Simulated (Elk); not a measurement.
# Bonding profile in TmMg

```
Tm Mg
1.0
     3.74697    0.00000    0.00000
     0.00000    3.74697    0.00000
     0.00000    0.00000    3.74697
Tm Mg
1 1
Cartesian
  1.8735 1.8735 1.8735
  0.0000 0.0000 0.0000
```

Atom numbers follow the list: Tm1, Mg2.

The cell is the one relaxed in the Materials Project (mp-1505), not relaxed further here; entries there can be hypothetical.

Where the f shell is localised, expect the real compound to differ from this run without U.

Runs of this kind can end on a higher state of the open shell or of the magnetic order, so this needn't be the ground state of the method.

Spin–orbit coupling is left out, though it moves levels of the heavy atoms by tenths of an eV or more.

Theory: DFT, PBE, all-electron APW+lo, Dirac cores, scalar-relativistic bands (Elk 11.2.3 with local patches).

The runs use a Γ-centred 8×8×8 k mesh, Fermi–Dirac smearing of 0.0544 eV, R·Kmax = 8 on the mean sphere radius, lmax = 10, spin-polarised from start moments Tm1 up, ending with a cell moment of 1.24 μB; Elk's stock basis has no local orbital for empty d or f shells, so empty levels can lie too high; no run of a second program bears this one out, and levels, gaps and moments can depend on Elk's basis and start.

The line runs from the nucleus of Mg2 to its nearest neighbour, Tm1 or a periodic image of it, 3.245 Å away.

Sphere radii: Tm 2.80, Mg 2.20 bohr.

The ELF can kink where the line crosses a sphere's surface.

Where is the density lowest on the line, and how low?

0.11 e/Å³, about 1.48 Å from Mg2, where the ELF is 0.32.

The profile (rows next to the minimum left out):

```tsv
x (Å)	density (e/Å³)	ELF	spin density (μB/Å³)
0.110	96.2	0.22	-0.0128
0.275	22	0.84	-0.00408
0.440	5.25	0.83	-0.000187
0.605	1.17	0.50	-0.00022
0.770	0.323	0.09	-0.000783
0.935	0.151	0.05	-0.00113
1.925	0.163	0.11	-0.00068
2.090	0.297	0.19	-0.000517
2.255	0.679	0.42	2.73e-05
2.420	1.71	0.60	0.00215
2.585	4.32	0.58	0.0095
2.750	12	0.39	0.0341
2.915	65.9	0.67	0.138
3.080	299	0.26	0.414
```

Run time: the Elk run behind this (2 atoms in its input) took 2.1 min of wall time on one thread (processor not recorded). The command was `OMP_NUM_THREADS=1 elk`.
